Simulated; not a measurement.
**Field gradients of SrLu2O4 from run to run**

Cell of run 1: a computed structure from the Materials Project (it need not be an observed phase), taken as it stands.

```cif
data_SrLu2O4
_symmetry_space_group_name_H-M 'Cmcm'
_symmetry_Int_Tables_number 63
_cell_length_a 3.3126
_cell_length_b 10.9466
_cell_length_c 11.0249
_cell_angle_alpha 90.000
_cell_angle_beta 90.000
_cell_angle_gamma 90.000
loop_
_atom_site_label
_atom_site_type_symbol
_atom_site_symmetry_multiplicity
_atom_site_Wyckoff_symbol
_atom_site_fract_x
_atom_site_fract_y
_atom_site_fract_z
Sr Sr 4 c 0.5000 0.1107 0.7500
Lu Lu 8 f 0.5000 0.6340 0.4283
O7 O 4 b 0.5000 0.0000 0.5000
O9 O 4 c 0.5000 0.5539 0.2500
O10 O 8 f 0.5000 0.7362 0.6068
```

One atom of each set is listed; the run and its k-mesh use a cell of 14 atoms with edges of 5.72, 5.72, 11.02 Å.

All runs are DFT with the program (plane waves and PAW, scalar-relativistic unless spin–orbit coupling is named, Γ-centred meshes, Fermi–Dirac smearing where given) in this cell.

Run 1: PBE, atoms as given; 420 eV, 7×7×2 k-points, smearing 0.02 eV.
Run 2: r2SCAN, atoms as given; 500 eV, 7×7×2 k-points, smearing 0.02 eV.
Run 3: LDA, atoms as given; 420 eV, 7×7×2 k-points, smearing 0.02 eV.

```csv
run,Sr V_zz (η),Lu V_zz (η),O7 V_zz (η),O9 V_zz (η),O10 V_zz (η)
1,5.38 (0.29),-16.90 (0.76),1.42 (0.04),1.06 (0.69),-1.83 (0.30)
2,5.57 (0.27),-17.31 (0.76),1.38 (0.16),1.04 (0.67),-1.81 (0.31)
3,?,?,?,?,?
```

V_zz in 10²¹ V/m².

Problem. Estimate the row of run 3.

Solution. Sr: 5.48 (0.32); Lu: -16.75 (0.74); O7: 1.38 (0.13); O9: 1.09 (0.51); O10: -1.81 (0.32). It lies nearest to run 1, from whose tensors on these sites it differs by 0.38 at most (largest principal value of the difference, on Lu).

Without spin–orbit coupling the gradients at and beside Lu can be off by some per cent, at some sites by more. In run 1 the atoms aren't at the calculated equilibrium (largest force 0.26 eV/Å). The cell isn't the equilibrium one in run 3 (calculated pressure -8 GPa), and the entry's cell may itself be off.

Timing: 3 timed runs behind this (inputs of 14 atoms) needed 72 s to 2.3 min of wall time each, on one thread of Arm Neoverse V1. Launch command: `dft run input.yaml --threads 1 --pin off --max-ram 2560MiB --backend cpu --events-out ev --progress --plain --runs-dir out`. The hosts were shared, and the program was a development build.
